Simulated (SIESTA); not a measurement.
The system is TiNbB2.

```
Nb Ti B
1.0
     3.10046    0.00000    0.00000
     0.00000    1.64839    4.33210
     0.00000   -1.64839    4.33210
Nb Ti B
1 1 2
Cartesian
  1.5502 0.0000 7.3958
  0.0000 0.0000 1.2521
  0.0000 0.0000 3.8423
  1.5502 0.0000 4.8382
```

The cell comes from a database or a generator and needn't be the stable form of this composition.

| Quantity | Value |
| --- | --- |
| Program | SIESTA 5.4.2 |
| Task | single point |
| Functional | PBEsol |
| Potentials or basis | PseudoDojo 0.4 standard (PBEsol files) |
| Basis | DZP (energy shift 0.003 Ry; two zetas on semicore shells) |
| Grid cutoff | 800 Ry |
| Energy shift | 0.003 Ry |
| k mesh | 9 × 9 × 9 |
| Occupations | fermi-dirac, width 0.05 eV |
| Spin | no spin polarisation |

On this cell: pressure -4.4 GPa; largest force 0.186 eV/Å; band gap on the k mesh none (metal or under the smearing width).

The same run follows on a disturbed copy (atoms moved at random, drawn with an rms of 0.05 Å):

```
Nb Ti B
1.0
     3.10046    0.00000    0.00000
     0.00000    1.64839    4.33210
     0.00000   -1.64839    4.33210
Nb Ti B
1 1 2
Direct
  0.51543 0.83167 0.86934
  0.99344 0.14875 0.14539
  0.99534 0.43769 0.44262
  0.49321 0.56679 0.54280
```

Question: What does the disturbed cell give?

Answer: The energy (extrapolated to zero smearing) moves by +24.1 meV/atom; pressure -3.8 GPa; largest force 1.532 eV/Å; band gap on the k mesh none (metal or under the smearing width).

Forces in eV/Å, atoms in the order of the input:
```
Nb  -0.971  1.143  0.315
Ti   0.357 -0.186 -0.699
B    0.394 -0.321  0.090
B    0.219 -0.635  0.293
```

Stress tensor (GPa, compression positive):
```
-2.23 -0.59  1.05
-0.59 -5.59 -1.93
 1.05 -1.93 -3.71
```

Caveats: the basis of atomic orbitals isn't converged, which shifts pressures, moduli and gaps.

Timing: of two timed runs behind this (PBEsol single point; inputs of 4 atoms), the shorter needed 6.1 min of wall time and the longer 6.4 min, on one thread of Intel Xeon 6975P-C (Granite Rapids). Launch command of the longer: `siesta < TiNbB2.fdf > TiNbB2.out 2>&1`. The hosts were shared with other jobs, which can slow a run.
